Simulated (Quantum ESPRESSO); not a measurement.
The system is HfH2.

```
CELL_PARAMETERS angstrom
-1.73900 1.73900 2.18050
1.73900 -1.73900 2.18050
1.73900 1.73900 -2.18050
ATOMIC_POSITIONS crystal
Hf 0.00000 0.00000 0.00000
H 0.25000 0.75000 0.50000
H 0.75000 0.25000 0.50000
```

* Program: Quantum ESPRESSO 7.5
* Task: single point
* Functional: PBE
* Potentials or basis: SSSP 1.3 efficiency PBE
* Cutoff: 816 eV
* Density cutoff: 6531 eV
* k mesh: 11 × 11 × 11
* Occupations: fermi-dirac, width 0.05 eV
* Spin: no spin polarisation

On this cell: pressure -0.6 GPa; largest force under 0.003 eV/Å; band gap on the k mesh none (metal or under the smearing width).

The same run follows on a disturbed copy (atoms moved at random, drawn with an rms of 0.05 Å):

```
Hf H
1.0
    -1.73900    1.73900    2.18050
     1.73900   -1.73900    2.18050
     1.73900    1.73900   -2.18050
Hf H
1 2
Direct
  0.98885 0.99841 0.99184
  0.26269 0.74620 0.49430
  0.73926 0.23393 0.47359
```

What changes?

The energy (extrapolated to zero smearing) moves by +7.0 meV/atom; pressure -0.3 GPa; largest force 0.489 eV/Å; band gap on the k mesh none (metal or under the smearing width).

Forces in eV/Å, atoms in the order of the input:
```
Hf  -0.358  0.201  0.267
H    0.115 -0.269 -0.234
H    0.243  0.069 -0.033
```

Stress tensor (GPa, compression positive):
```
-0.77  0.03 -0.66
 0.03  0.55  1.61
-0.66  1.61 -0.68
```

Of two timed runs behind this (PBE single point; inputs of 3 atoms), the shorter needed 28 s of wall time and the longer 2.3 min, on one thread of Arm Neoverse V1. Launch command of the longer: `OMP_NUM_THREADS=1 pw.x -in pw.in > pw.out`. The hosts were shared with other jobs.
